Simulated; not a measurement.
## Computed properties of HRh

```
CELL_PARAMETERS angstrom
0.00000 2.01248 2.01248
2.01248 0.00000 2.01248
2.01248 2.01248 0.00000
ATOMIC_POSITIONS crystal
H 0.50000 0.50000 0.50000
Rh 0.00000 0.00000 0.00000
```

Atoms are numbered in the order listed.

Structure from Materials Project entry mp-24722 (possibly hypothetical), not relaxed further.

All numbers are computed: DFT, LDA, all-electron LAPW, scalar-relativistic; DFT, LDA, PAW with the program's default frozen-core files, scalar-relativistic.

For LAPW: a Γ-centred 17×17×17 k mesh, Fermi–Dirac smearing of 0.03 eV, basis error target 1 meV/atom, spin-polarised from start moments Rh2 -1 μB (the moments died away, and the run ended non-magnetic). PAW takes a cutoff of 420 eV at this cell (files made with PBE, cores remade for this functional). The runs share mesh, smearing and spin set-up. Values come from LAPW unless marked.

* Löwdin charges (with 0.10 e of the cell spilling out of the atomic basis, so their sizes and signs hang on that basis): H1 -0.05, Rh2 0.14 e
* Volume per atom: 8.15 Å³

(1) Give the computed value. Band gap.

(2) Predict this quantity. Density of states at the Fermi level (0.2 eV bin).

(3) Predict this quantity. Bader charges (from the PAW run).

(4) Pressure at this cell: what does the calculation give?

Results:

(1) none: bands cross the Fermi level, a metal.

(2) 2.55 states/eV per cell.

(3) H1 -0.05, Rh2 +0.05 e.

(4) -11.33 GPa.

Of two timed runs behind this (inputs of 2 atoms), the shorter needed 16 s of wall time and the longer 51 s, on one thread of Arm Neoverse V1. Launch command: `dft run input.yaml --threads 1 --pin off --max-ram 3072MiB --backend cpu --events-out ev --progress --plain --runs-dir out`. The hosts were shared, and the program was a development build.
